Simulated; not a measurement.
## Al2O3 with Si replacing Al: field gradients at two levels of theory

Cell: a supercell of Al2O3 (corundum type, R-3c) built from a measured structure from the Crystallography Open Database (COD), with the ions relaxed around the defect (PBE).

Space group R3:H (No. 146); a = 9.5210, c = 12.9956 Å, γ = 120.00°.

| site | Wyckoff | site symmetry | x | y | z |
| --- | --- | --- | --- | --- | --- |
| Si | 3a | 3. | 0.0000 | 0.0000 | 0.3487 |
| Al2 | 9b | 1 | 0.1653 | 0.8336 | 0.6855 |
| Al5 | 3a | 3. | 0.0000 | 0.0000 | 0.1439 |
| Al6 | 9b | 1 | 0.1650 | 0.8317 | 0.4814 |
| Al9 | 3a | 3. | 0.0000 | 0.0000 | 0.6481 |
| Al10 | 9b | 1 | 0.8329 | 0.1689 | 0.3144 |
| Al13 | 3a | 3. | 0.0000 | 0.0000 | 0.8517 |
| Al14 | 9b | 1 | 0.8322 | 0.1660 | 0.5203 |
| O17 | 9b | 1 | 0.8198 | 0.9874 | 0.5835 |
| O18 | 9b | 1 | 0.3199 | 0.4865 | 0.5837 |
| O19 | 9b | 1 | 0.1486 | 0.1479 | 0.2533 |
| O20 | 9b | 1 | 0.3189 | 0.9869 | 0.5822 |
| O29 | 9b | 1 | 0.1688 | 0.0100 | 0.4129 |
| O30 | 9b | 1 | 0.6809 | 0.5165 | 0.4174 |
| O31 | 9b | 1 | 0.8470 | 0.8455 | 0.7498 |
| O32 | 9b | 1 | 0.6811 | 0.0162 | 0.4182 |

One atom of each set is listed; the run and its k-mesh use a cell of 40 atoms with edges of 7.00, 7.00, 7.00 Å.

First run. The numbers come from a DFT calculation (PBE, plane waves and PAW, scalar-relativistic, 420 eV cutoff, Γ-centred 3×3×3 k-points, Fermi–Dirac smearing 0.01 eV, cell charge +1).

```tsv
site	V_zz (10²¹ V/m²)	η
Si	0.64	0.00
Al2	0.51	0.83
Al6	0.79	0.83
Al10	0.64	0.62
Al13	0.50	0.00
Al14	1.83	0.34
O17	-3.69	0.59
O18	-3.68	0.52
O19	-4.73	0.78
O20	-4.22	0.64
O29	6.41	0.80
O30	-4.11	0.46
O31	-3.96	0.48
O32	-3.55	0.50
```

Second run. The same atoms and settings, except that the functional is r2SCAN and the cutoff is 500 eV.

Question: Given the first result, estimate the second.

Answer: 

```json
{"site": "Si", "V_zz": "0.66", "η": "0.00", "change of V_zz": "+0.02"}
{"site": "Al2", "V_zz": "0.51", "η": "0.82", "change of V_zz": "0.00"}
{"site": "Al6", "V_zz": "0.79", "η": "0.83", "change of V_zz": "0.00"}
{"site": "Al10", "V_zz": "0.64", "η": "0.62", "change of V_zz": "0.00"}
{"site": "Al13", "V_zz": "0.51", "η": "0.00", "change of V_zz": "+0.01"}
{"site": "Al14", "V_zz": "1.81", "η": "0.34", "change of V_zz": "-0.02"}
{"site": "O17", "V_zz": "-3.66", "η": "0.59", "change of V_zz": "+0.03"}
{"site": "O18", "V_zz": "-3.65", "η": "0.52", "change of V_zz": "+0.03"}
{"site": "O19", "V_zz": "-4.77", "η": "0.80", "change of V_zz": "-0.04"}
{"site": "O20", "V_zz": "-4.22", "η": "0.64", "change of V_zz": "0.00"}
{"site": "O29", "V_zz": "6.52", "η": "0.79", "change of V_zz": "+0.11"}
{"site": "O30", "V_zz": "-4.11", "η": "0.46", "change of V_zz": "0.00"}
{"site": "O31", "V_zz": "-3.94", "η": "0.48", "change of V_zz": "+0.02"}
{"site": "O32", "V_zz": "-3.52", "η": "0.50", "change of V_zz": "+0.03"}
```

The largest change of V_zz is on O29, from 6.41 to 6.52. In per cent, |V_zz| changes by +3 on Si, -1 to +1 on Al, -1 to +2 on O (all sites that start above 0.5). The table leaves out 2 of the 16 sites, with |V_zz| up to 1.00; their tensors move by 0.01 at most along any direction. The statements above cover all sites.

The defect repeats with the cell of 40 atoms, so it feels its images: sites between two images don't show the values beside a lone defect, and zeros or small values of η there can come from the images' arrangement. Al and O carry a gradient in the pure host already, so the values there aren't the defect's effect alone. The relaxation keeps the site symmetry 3 of the start, so the impurity can move only along its axis; a start off the site could end lower. A uniform background compensates the cell's charge.
For the first run: The cell keeps the host's lattice, where the PBE pressure is 8 GPa (in a charged cell this depends on the convention for the mean potential).
For the second run: With these PAW files V_zz is typically within 2 to 3 % of all-electron values, but misses above 10 % occur on Al.

Timing: of two timed runs behind this (inputs of 40 atoms), the shorter took 52 s of wall time and the longer 71 s, on one thread of Intel Xeon 6975P-C (Granite Rapids). Launch command: `dft run input.yaml --threads 1 --pin off --max-ram 3072MiB --backend cpu --events-out ev --progress --plain --runs-dir out`. The machines were shared with other jobs. The program was a development build.
